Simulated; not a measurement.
## Settings compared: Th$_{3}$N$_{4}$

input.yaml:

```yaml
crystal:
  lattice:
    - [1.94802528, 1.12469679, 9.17959782]
    - [-1.94802528, 1.12469679, 9.17959782]
    - [0.0, -2.24938353, 9.17959782]
  atoms:
    - { symbol: "N", position: [0.3766, 0.3766, 0.3766] }
    - { symbol: "N", position: [0.6234, 0.6234, 0.6234] }
    - { symbol: Th, position: [0.0, 0.0, 0.0] }
    - { symbol: Th, position: [0.2221, 0.2221, 0.2221] }
    - { symbol: Th, position: [0.7779, 0.7779, 0.7779] }
    - { symbol: "N", position: [0.132, 0.132, 0.132] }
    - { symbol: "N", position: [0.868, 0.868, 0.868] }
  symmetry: { tolerance: 0.0003 }
kpoints:
  mp_grid: { grid: [5, 5, 5], shift: [0, 0, 0] }
magnetization:
  spin_polarized: false
scf:
  occupations: { method: fermi_dirac }
hamiltonian:
  pseudopotentials: { kind: paw }
  xc: pbe
basis:
  ecutwfc: 420
output:
  forces: true
  stress: true
  eigenvalues: true
```

Launch command:

```bash
dft run input.yaml --threads 1 --pin off --max-ram 2560MiB --backend cpu --events-out ev --progress --plain --runs-dir out
```

Origin of the cell: a database entry, scaled a little.

The smearing width isn't typed, so it takes its default of 0.1 eV.

Output of this run (shortened):

```
SCF iter   1: F=—  HF=-41248.104925 eV  Δρ=3.64e-3  dr2=9.64e-3
SCF iter   2: F=—  HF=-41248.107728 eV  Δρ=2.04e-3  dr2=2.10e-3
SCF iter   3: F=—  HF=-41248.109517 eV  Δρ=9.26e-4  dr2=8.91e-4
SCF iter   4: F=—  HF=-41248.109744 eV  Δρ=1.88e-4  dr2=4.48e-5
SCF iter   5: F=—  HF=-41248.109778 eV  Δρ=7.72e-5  dr2=8.56e-6
SCF iter   6: F=—  HF=-41248.109781 eV  Δρ=5.78e-5  dr2=5.25e-6
SCF iter   7: F=—  HF=-41248.109781 eV  Δρ=1.17e-5  dr2=1.45e-7
SCF iter   8: F=-41248.109781 eV  HF=-41248.109781 eV  Δρ=1.99e-6  dr2=5.16e-9
SCF 1 converged in 8 iterations: F = -41248.109781 eV  dr2 = 5.16e-9
SCF converged after 8 iterations
Free energy (F): -41248.109781 eV
Harris-Foulkes:  -41248.109781 eV  (|F-HF|=5.76e-9)
Internal energy: -41248.109658 eV  (E = F + TS)
E sigma→0 (E₀):  -41248.109719 eV
Entropy (-TS):   -0.000123 eV (-0.018 meV/atom)
Fermi energy:    14.224422 eV
--- Per-component energies (eV) ---
  E_band       = 96.491669
  E_kinetic    = 1199.192078
  E_local      = -1644.000691  (includes V_loc(G=0)·N_el)
  E_nonlocal   = 659.654736
  E_hartree    = 468.656097
  E_xc         = -1409.830498
  E_vxc        = -841.452395  (∫ρ·V_xc dr)
  E_paw        = -36653.535910  (= ΣΔE_a)
  E_vpaw       = -214.214875  (= ΣTr[D̂ρ^β])
  E_aug_tail   = 0.000369  (compensation charges beyond the density's cutoff)
  E_ewald      = -3868.245839
  E_smearing   = -0.000123  (= −TS)
  Σ components = -41248.109781   (vs F -41248.109781, Δ=0.00e0)
--- Forces (eV/Å), atoms counted from 1 ---
  atom   1  N      0.000000     0.000000     0.036703
  atom   2  N      0.000000    -0.000000    -0.036703
  atom   3  Th     0.000000     0.000000     0.000000
  atom   4  Th     0.000000    -0.000000    -0.135322
  atom   5  Th     0.000000     0.000000     0.135322
  atom   6  N      0.000000     0.000000     0.079896
  atom   7  N      0.000000    -0.000000    -0.079896
  max |Σ_I F_I| component: 1.85e-17 eV/Å
--- Stress (GPa, compression-positive) ---
       -2.153576       0.000000       0.000000
        0.000000      -2.153576       0.000000
        0.000000       0.000000      -1.498569
  P = ⅓ Tr σ = -1.9352 GPa (-19.352 kbar)
```

The same input was run again with these changes:

1. `kpoints.mp_grid.grid` [5, 5, 5] → [4, 4, 4]
2. `basis.ecutwfc` 420 → "18.4 Ry"
3. `scf.mixing.preconditioner` default → kerker
4. `scf.eigensolver.kind` default → davidson; `basis.precision` default → f64

| run | end | SCF iterations | P (GPa) | max force component (eV/Å) | gap on mesh (eV) | moment (μB) | ΔE(σ→0) (meV/atom) |
| --- | --- | --- | --- | --- | --- | --- | --- |
| base | converged | 8 | -1.94 | 0.135 | 1.73 | – | 0 |
| 1 | converged | 8 | -1.91 | 0.126 | 1.77 | – | 1.64 |
| 2 | converged | 8 | -1.51 | 0.262 | 1.74 | – | 749.75 |
| 3 | converged | 9 | -1.94 | 0.135 | 1.73 | – | 0.00 |
| 4 | converged | 9 | -1.94 | 0.135 | 1.73 | – | 0.00 |

Energies are compared only where functional, datasets, charge and starting cell are the same.

Not properties of the system: run 2 (too coarse or loose: `basis.ecutwfc` = "18.4 Ry").

Caveats of the base run: no spin-orbit coupling, though heavy elements are present.

Run 2: the cutoff lies below the datasets' advice.

The base run ran for 5.5 s on 1 thread of Arm Neoverse V2, with other jobs on the host, peak memory 0.39 GiB, from the program's own first density.
